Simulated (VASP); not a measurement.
Write the native input for VASP 6.6.1 that does the following.

* Task: single point
* Functional: PBE
* Potentials or basis: VASP PAW PBE potentials, release 64 (Ba_sv, O)
* Cutoff: 520 eV
* k mesh: 10 × 10 × 10
* Occupations: fermi-dirac, width 0.05 eV
* Spin: no spin polarisation
* Further INCAR settings: ALGO = Normal; EDIFF = 1e-07; NBANDS = 18

The structure of BaO2 lies in POSCAR:

```
BaO2
1.0
   -1.9008000000      1.9008000000      3.3893000000
    1.9008000000     -1.9008000000      3.3893000000
    1.9008000000      1.9008000000     -3.3893000000
Ba O
1 2
Direct
    0.0154330000      0.0004580000      0.0155080000
    0.6212710000      0.6158260000      0.0049900000
    0.4011270000      0.3992360000      0.0149390000
```

The cell isn't the ideal one: atoms moved at random, drawn with an rms of 0.05 Å.

The input as run:

INCAR

```
SYSTEM = BaO2
  PREC = Accurate
  ENCUT = 520
  EDIFF = 1E-7
  ISMEAR = -1
  SIGMA = 0.05
  LREAL = .False.
  LASPH = .True.
  NELM = 60
  ALGO = Normal
  ISIF = 2
  LWAVE = .False.
  LCHARG = .False.
  GGA = PE
  NBANDS = 18
```

KPOINTS

```
regular mesh
0
Gamma
  10 10 10
  0 0 0
```

Potentials or basis: VASP PAW PBE potentials, release 64 (Ba_sv, O).

Launch:

```bash
$ cat potpaw_PBE.64/Ba_sv/POTCAR potpaw_PBE.64/O/POTCAR > POTCAR
$ mpirun -np 1 vasp_std > vasp.out
```

Results of the run:

The pressure is 4.3 GPa, the largest force is 0.532 eV/Å and the band gap on the k mesh is 2.30 eV, direct.

Caveat: spin-orbit coupling is left out, which moves the levels of the heavy elements.

It took 10 min on 1 thread of Intel(R) Xeon(R) Platinum 8488C (Sapphire Rapids), on a shared host, peak memory 0.5 GiB.
